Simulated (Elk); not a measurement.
GaN under changes of volume

One of the cells (9.930 Å³/atom); the others are scaled copies at fixed shape and fractional positions:

```
CELL_PARAMETERS angstrom
0.00000 2.14938 2.14938
2.14938 0.00000 2.14938
2.14938 2.14938 0.00000
ATOMIC_POSITIONS crystal
Ga 0.00000 0.00000 0.00000
N 0.50000 0.50000 0.50000
```

Measurements of this composition are mostly on another form, of space group No. 186.

- Program: Elk 11.2.3 (patched build)
- Functional: PBE
- Potentials or basis: APW+lo converged
- rgkmax: 10
- k mesh: 11 × 11 × 11
- Occupations: fermi-dirac, width 0.05 eV
- Spin: no spin polarisation

```tsv
volume (Å³/atom)	energy over the lowest point (meV/atom)	gap on the mesh (eV)
9.151	22.30	0.94
9.346	7.97	0.81
9.540	0.00	0.68
9.930	0.50	0.43
10.124	7.82	0.32
10.319	?	?
```

What does the run at 10.319 Å³/atom give?

Energy over the lowest point 19.19 meV/atom; gap on the mesh 0.21 eV.

Worked out: A Birch-Murnaghan fit of order 3 (a polynomial in V^(-2/3)) to the other rows has its minimum at 9.72 Å³/atom with B0 = V·E''(V) = 211 GPa and B' = 4.5. It gives 19.28 meV/atom at 10.319 Å³/atom, against the run's 19.19. A straight line through the other rows of the gap, of slope -6.17 eV per unit of ln V, extrapolates to 0.20 eV, against the run's 0.21.

Energies are extrapolated to zero smearing.

Caveats: an odd mesh through Γ misses points on the zone boundary, where band edges often lie; some core charge leaks from the spheres. Spin-orbit coupling on Ga is left out.

Run times: 6 timed runs behind this (PBE equation of state; inputs of 2 atoms) took 78 to 87 s of wall time each (median 84 s), on 2 threads of Arm Neoverse N1. Launch command: `OMP_NUM_THREADS=2 elk`. The hosts were shared, so the times are rough.
